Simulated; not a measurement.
## MnSe (P6_3mc): does the start matter?

All numbers are calculated (PBE+U, U_eff = 4.0 eV (Dudarev form) on Mn d, fully localised double counting, scalar-relativistic datasets, 420 eV, PAW set soft_2, 5×5×3 mesh, Gaussian smearing of 0.05 eV) with a plane-wave PAW code.

```
Mn Se
1.0
     4.12000    0.00000    0.00000
    -2.06000    3.56802    0.00000
     0.00000    0.00000    6.72000
Mn Se
2 2
Direct
  0.33333 0.66667 0.00000
  0.66667 0.33333 0.50000
  0.33333 0.66667 0.38500
  0.66667 0.33333 0.88500
```

The structure is that of a cell as deposited in COD, unrelaxed.

Cell and atoms stay fixed, and the cell was started in 6 ways, without spin–orbit coupling. The starts were built for 5 d electrons on Mn, a formal count that the converged states needn't keep. Starting moments of the plain starts: Mn1 5.00; Mn2 -5.00 μB (atoms counted from 1).

Energies count from the lowest free state found; constrained states (a lock kept on the moments, or spin off) can lie above or below free ones. A natural orbital (eigenvector of a shell's occupation matrix) is counted as filled above 0.75 (0.9 in a metal) and as partly filled from 0.35 up to that; ↑ and ↓ are the spin channels.

```tsv
state	reached from	ΔE (meV/atom)	gap (eV)	P (GPa)	cell spin moment (μB)	site spin moments (μB)	shell filling	Hubbard energy (eV/cell)	flags
1	typed shells with each spin channel wholly full or empty (5+0 electrons), held for 12 iterations; natural orbitals of the symmetric run, filled by rank; from atoms, symmetry kept, no search; 3 more	0.0	1.84	5.6	0.00	Mn 4.36, -4.36	Mn 5↑ 0↓, 5.27 e; Mn 0↑ 5↓, 5.27 e	1.20	–
```

The lowest free state (state 1) has 5 d electrons in filled orbitals, 5 of them unpaired, the high-spin filling, a gap of 1.84 eV. Its natural occupations are Mn1 spin up: 0.99 0.99 0.99 1.00 1.00; Mn1 spin down: 0.03 0.03 0.08 0.08 0.08; Mn2 spin up: 0.03 0.03 0.08 0.08 0.08; Mn2 spin down: 0.99 0.99 0.99 1.00 1.00. Since all bands are wholly filled or empty, the fractional occupations (0.08) come from mixing of the shell with the neighbours' orbitals (covalency), not from partly filled bands.

All 6 free starts end within 3 meV/atom of the lowest, so here the result hardly hangs on the start.

Every start opposed the Mn moments, so their parallel order wasn't tried.

Opposed moments on the two ions of this cell turn 6 of the 12 nearest magnetic neighbours at 4.12 Å against each other; some of these neighbours are also nearest neighbours of each other, so no collinear order can turn them all.

In the lowest free state the fixed cell carries a pressure of 5.6 GPa and forces up to 0.42 eV/Å; relaxing would change energies and could change the order of close states.

Other starts might reach a lower state still. U is one value of a scan, not fitted to this compound, so the states needn't resemble the real material's. A gap on the mesh alone may shrink between mesh points. Site moments are integrated in small spheres and here fall short of the shell's N↑ − N↓.

Run times: 11 timed runs behind this (inputs of 4 atoms) took 4.3 to 71 s of wall time each (median 7 s), on 2 threads of Intel Xeon 6975P-C (Granite Rapids). Launch command: `dft run input.yaml --threads 2 --pin off --max-ram 3072MiB --backend cpu --events-out ev --progress --plain --runs-dir out`. The hosts were shared, so the times are rough. The program was a development build.
